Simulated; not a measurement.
**Si9HO18: course of a relaxation**

Method: DFT PBE, scalar-relativistic, plane waves, PAW. (420 eV cutoff, 2×2×2 k-mesh, shifted by half a step, Gaussian smearing of 0.01 eV, no spin polarisation)

What was changed: H interstitial, charge -1, atoms relaxed at the host's cell.

In a supercell of 28 atoms the defect feels its periodic images.

Spin polarisation was left out.

Command:

```bash
dft run input.yaml --threads 4 --pin off --max-ram 10240MiB --backend cpu --events-out ev --progress --plain --runs-dir out
```

Input:

```yaml
crystal:
  lattice:
    - [-5.0200429277, 0.0, -5.5094745951]
    - [2.5100214638, 4.3474847034, -5.5094745951]
    - [2.5100214639, -4.3474847034, -5.5094745951]
  atoms:
    - { symbol: Si, position: [0.1597638956, 0.6777567139, 0.1600385218] }
    - { symbol: Si, position: [0.8213410436, 0.3524432047, 0.8272313977] }
    - { symbol: Si, position: [0.492372601, 0.014718797, 0.4970277901] }
    - { symbol: Si, position: [0.9369917117, 0.9319483843, 0.458334673] }
    - { symbol: Si, position: [0.6039450042, 0.6078482619, 0.1244165286] }
    - { symbol: Si, position: [0.2695609816, 0.2719911778, 0.7977936929] }
    - { symbol: Si, position: [0.2335678628, 0.7192339068, 0.7180975868] }
    - { symbol: Si, position: [0.9050890359, 0.3780853491, 0.3798788691] }
    - { symbol: Si, position: [0.566581841, 0.0520965206, 0.0538387666] }
    - { symbol: O, position: [0.3703700103, 0.6271697662, 0.2098220416] }
    - { symbol: O, position: [0.0326817979, 0.3053496192, 0.8787286334] }
    - { symbol: O, position: [0.7039060347, 0.9536316774, 0.5475732698] }
    - { symbol: O, position: [0.5108599228, 0.1027420155, 0.2644685024] }
    - { symbol: O, position: [0.1838683137, 0.7583002271, 0.9254064051] }
    - { symbol: O, position: [0.8457729274, 0.4300286382, 0.5908289437] }
    - { symbol: O, position: [0.6534231968, 0.8189727029, 0.0725497982] }
    - { symbol: O, position: [0.3283475401, 0.4792900526, 0.7357780637] }
    - { symbol: O, position: [0.9819358104, 0.143059875, 0.3980295365] }
    - { symbol: O, position: [0.4072828442, 0.8213783953, 0.5675023027] }
    - { symbol: O, position: [0.0791522674, 0.4809983015, 0.2362350363] }
    - { symbol: O, position: [0.7344711129, 0.1681406824, 0.9040584461] }
    - { symbol: O, position: [0.0509630504, 0.7765148306, 0.6249480706] }
    - { symbol: O, position: [0.7132064239, 0.4567827758, 0.2911529918] }
    - { symbol: O, position: [0.3712592036, 0.1236243612, 0.971043907] }
    - { symbol: O, position: [0.007307125, 0.8476357166, 0.2643048178] }
    - { symbol: O, position: [0.6773921082, 0.5285247633, 0.9268632479] }
    - { symbol: O, position: [0.3494261501, 0.1793890304, 0.6100406538] }
    - { symbol: H, position: [0.0534300513, 0.05858759, 0.7149848286] }
  host:
    lattice:
      - [5.0200429277, 0.0, 0.0]
      - [-2.5100214639, 4.3474847034, 0.0]
      - [0.0, 0.0, 5.5094745951]
    atoms:
      - { symbol: Si, position: [0.5234748556, 0.5234748556, 0.0] }
      - { symbol: Si, position: [0.0, 0.4765251444, 0.6666666667] }
      - { symbol: Si, position: [0.4765251444, 0.0, 0.3333333333] }
      - { symbol: O, position: [0.2557642095, 0.4144596226, 0.7945742521] }
      - { symbol: O, position: [0.5855403774, 0.841304587, 0.1279075854] }
      - { symbol: O, position: [0.158695413, 0.7442357905, 0.4612409188] }
      - { symbol: O, position: [0.4144596226, 0.2557642095, 0.2054257479] }
      - { symbol: O, position: [0.7442357905, 0.158695413, 0.5387590812] }
      - { symbol: O, position: [0.841304587, 0.5855403774, 0.8720924146] }
total_charge: -1
basis:
  ecutwfc: 420
  xc_grid: 2
kpoints:
  mp_grid: { grid: [2, 2, 2], shift: [0.5, 0.5, 0.5] }
hamiltonian:
  xc: pbe
scf:
  occupations: { method: gaussian, width: 0.01 }
output:
  forces: true
  stress: false
  eigenvalues: true
  charged_corrections:
    defect_position: [0.05555556, 0.05555556, 0.72222222]
    epsilon: [[4.5605, 0.0, 0.0], [0.0, 4.5605, 0.0], [0.0, 0.0, 4.7897]]
  write_density: true
  write_potential: true
  elf: true
  volumetric_format: npy
relax:
  adjacent_minimum: "off"
  f_tol: 0.025
  max_steps: 45
```

F is the free energy.

At step 14 the energy rises: a step can overshoot before the optimiser corrects it.

Steps:

```
step F − F(1) (eV) largest force component (eV/Å)
   1         0.0000                           2.784
   2        -0.3947                           1.998
   3        -0.9467                           1.964
   4        -1.2736                           2.195
   5        -1.5915                           1.583
   6        -1.8139                           0.866
   7        -2.0075                           0.328
   8        -2.0433                           0.173
   9        -2.0586                           0.072
  10        -2.0588                           0.148
  11        -2.0620                           0.070
  12        -2.0628                           0.021
  13        -2.0628                           0.021
  14        -1.9725                           0.929
  15        -2.0626                           0.048
  16        -2.0629                           0.014
```

Relaxed structure:

```
CELL_PARAMETERS angstrom
-5.02004 0.00000 -5.50947
2.51002 4.34748 -5.50947
2.51002 -4.34748 -5.50947
ATOMIC_POSITIONS crystal
Si 0.16564 0.66592 0.17770
Si 0.82492 0.35207 0.83796
Si 0.47894 0.02386 0.48828
Si 0.93166 0.93195 0.45024
Si 0.60353 0.61232 0.13128
Si 0.27223 0.30284 0.77172
Si 0.20949 0.75734 0.71262
Si 0.90447 0.37168 0.39728
Si 0.56338 0.06162 0.04661
O 0.37310 0.63067 0.22981
O 0.03927 0.31271 0.87207
O 0.69619 0.97487 0.52279
O 0.48376 0.11344 0.25722
O 0.19967 0.68895 0.95220
O 0.81845 0.41684 0.61111
O 0.64526 0.82787 0.06534
O 0.31670 0.51225 0.69942
O 0.98640 0.14153 0.40043
O 0.41497 0.82065 0.56038
O 0.08628 0.47023 0.29065
O 0.75076 0.15225 0.93120
O 0.03027 0.76195 0.61161
O 0.72818 0.46651 0.28647
O 0.38739 0.15064 0.93716
O 0.00956 0.85683 0.24826
O 0.67307 0.52452 0.93969
O 0.34100 0.19880 0.59068
H 0.10973 0.96517 0.73081
```

The run converged. The run took 80 s on 4 threads of Intel(R) Xeon(R) Platinum 8375C CPU @ 2.90GHz (Ice Lake), on a shared host, peak memory 1 GiB.